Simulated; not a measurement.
Crystal: In2Au.

```
CELL_PARAMETERS angstrom
0.00000 3.25100 3.25100
3.25100 0.00000 3.25100
3.25100 3.25100 0.00000
ATOMIC_POSITIONS crystal
Au 0.00000 0.00000 0.00000
In 0.75000 0.75000 0.75000
In 0.25000 0.25000 0.25000
```

* Program: an electronic-structure code
* Task: relaxation of cell and atoms
* Functional: BLYP
* Potentials or basis: built-in PAW
* Cutoff: 420 eV (not typed: the program's choice for these potentials)
* k mesh: 7 × 7 × 7
* Occupations: fermi-dirac, width 0.05 eV
* Spin: no spin polarisation

At the start: volume 22.91 Å³/atom.

Problem. How do energy, volume and symmetry change on relaxing?

Solution. It ends after 5 steps and the volume is 27.80 Å³/atom (+21.4 %); space group Fm-3m (No. 225, to 0.05 Å).

The path:
| step | energy change (eV) | largest force (eV/Å) | volume (Å³) |
| --- | --- | --- | --- |
| 1 | 0.0000 | 0.0000 | 68.72 |
| 2 | -0.4279 | 0.0000 | 79.27 |
| 3 | -0.4496 | 0.0000 | 81.86 |
| 4 | -0.4525 | 0.0000 | 83.41 |
| 5 | -0.4555 | 0.0000 | 83.41 |

Final structure:
```xyz
3
Lattice="0.0000 3.4679 3.4679 3.4679 0.0000 3.4679 3.4679 3.4679 0.0000" Properties=species:S:1:pos:R:3 pbc="T T T"
Au    0.0000    0.0000    0.0000
In    5.2018    5.2018    5.2018
In    1.7339    1.7339    1.7339
```

Caveat: the volume moved by over 15 %; the plane-wave basis is chosen anew once the cell has moved, so the energies of steps on either side of that aren't comparable; the volume moved by +21 % from the deposited cell, more than functionals usually miss; the PAW data sets come from PBE, with cores solved anew for the run's functional, which leaves a small shift of forces and pressure.

Timing: the BLYP cell relaxation behind this (3 atoms in its input) took 6.5 s of wall time on 2 threads of Intel Xeon Platinum 8259CL (Skylake/Cascade Lake), with a peak memory of 0.45 GiB. The command was `dft run input.yaml --threads 2 --pin off --max-ram 5632MiB --backend cpu --events-out ev --progress --plain --runs-dir out`. The host was shared with other jobs. The program was a development build.
